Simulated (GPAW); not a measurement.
BaO2:

```
Ba O
1.0
    -1.90080    1.90080    3.38930
     1.90080   -1.90080    3.38930
     1.90080    1.90080   -3.38930
Ba O
1 2
Direct
  0.00000 0.00000 0.00000
  0.60930 0.60930 0.00000
  0.39070 0.39070 0.00000
```

Base run:

* Program: GPAW 26.7.0
* Functional: revPBE
* Potentials or basis: the program's PAW data sets (release 1.2.1) made for this functional
* Cutoff: 800 eV
* Basis: pw
* k mesh: 10 × 10 × 10
* Occupations: fermi-dirac, width 0.05 eV
* Spin: no spin polarisation

Its results: band gap on the k mesh 2.30 eV, direct; pressure 6.6 GPa; largest force 0.219 eV/Å.

Q: The run is repeated on the same cell with these changes: functional from revPBE to BLYP; potentials or basis from the program's PAW data sets (release 1.2.1) made for this functional to PAW data sets generated in the run's folder for this functional. What comes out?

A: Band gap on the k mesh 2.38 eV, direct; pressure 8.4 GPa; largest force 0.614 eV/Å.

Caveats: spin-orbit coupling is left out, which moves the levels of the heavy elements.

Wall time of the runs with 3 atoms in the input: BLYP band structure, 2.9 min; revPBE band structure, 4.1 min. They ran on one thread of Intel Xeon Platinum 8375C (Ice Lake). Each time covers all that its run computed. The hosts were shared with other jobs.
